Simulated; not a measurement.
**S interstitial in SnS2**

Method: DFT PBE+D3(BJ), scalar-relativistic, plane waves, PAW. Settings: 420 eV cutoff, 2×2×2 k-mesh, Gaussian smearing of 0.01 eV, collinear spin in charge -1 alone.

Host crystal, relaxed:

```
CELL_PARAMETERS angstrom
3.66851 0.00000 0.00000
-1.83425 3.17702 0.00000
0.00000 0.00000 11.65268
ATOMIC_POSITIONS crystal
Sn 0.33333 0.66667 0.62508
Sn 0.66667 0.33333 0.12508
S 0.66667 0.33333 0.75188
S 0.33333 0.66667 0.25188
S 0.00000 0.00000 0.99804
S 0.00000 0.00000 0.49804
```

Supercell of 24 atoms, rows in host cell vectors: 0 2 0; -2 -2 0; 0 0 1. Atoms relax at the host's cell from a start displaced at random by 0.06 Å near the defect, so other minima may exist. The cell is small, so energies carry finite-size errors of tenths of an eV. The host's Kohn–Sham gap is 1.07 eV. Atoms are taken from and returned to the elements' standard states. Charged cells are corrected for image charges with the computed static dielectric tensor (mean 15.0) and aligned with the host's potential at far atoms (alignment terms reach 1.50 eV; the program doubts the alignment in some charges, where it is up to 1.50 eV). No band-filling term is added, and the Fermi level counts from the host's valence band top.

Starting moments were lost in some runs.

Defect: S interstitial at (0.312, 0.625, 0.875) of the host cell.

Task: What is the formation energy of the neutral defect?

Result: 1.76 eV.

Task: Does the neutral defect carry a moment, and how do its surroundings relax?

Result: The neutral run had no spin polarisation, so a moment wasn't tested. The nearest neighbours before are 1 S at 2.45 Å, 2 S at 2.51 Å, 2 S at 2.62 Å, 1 S at 2.67 Å, 1 Sn at 2.92 Å; after relaxation the atoms near the site are 1 S at 2.05 Å, 1 S at 2.57 Å, 1 S at 2.58 Å, 1 S at 2.82 Å, 2 S at 2.90 Å; the largest move is 0.47 Å.

Task: Charges 0, -1, -2 were computed. Which is stable where in the gap?

Result: Among the charges computed the stable one is 0 at the valence band top and stays so across the gap. In charge -1, -2 the extra carrier would gain by moving to a band edge of the host, so it isn't bound in the gap. In charge 0, -1, -2 the cell has partly filled bands: a level of the defect may be part filled, the carrier may sit in the host's bands, or levels may cross between the k points, so transitions that involve it are doubtful. Other sites of the defect weren't tried. Levels between neighbouring charges: (0/-1) 1.16 eV, (-1/-2) 1.21 eV.

Wall times, where recorded: PBE+D3(BJ) single point (24 atoms), 5.9 s on 4 threads of Arm Neoverse V2; PBE+D3(BJ) relaxation (3 runs, 25 atoms), 2.3 to 5.9 min each on 4 threads of Arm Neoverse V1. Launch command: `dft run input.yaml --threads 4 --pin off --max-ram 10240MiB --backend cpu --events-out ev --progress --plain --runs-dir out`. This isn't a like-for-like benchmark. The machines were shared, so the times are rough. The program was a development build.
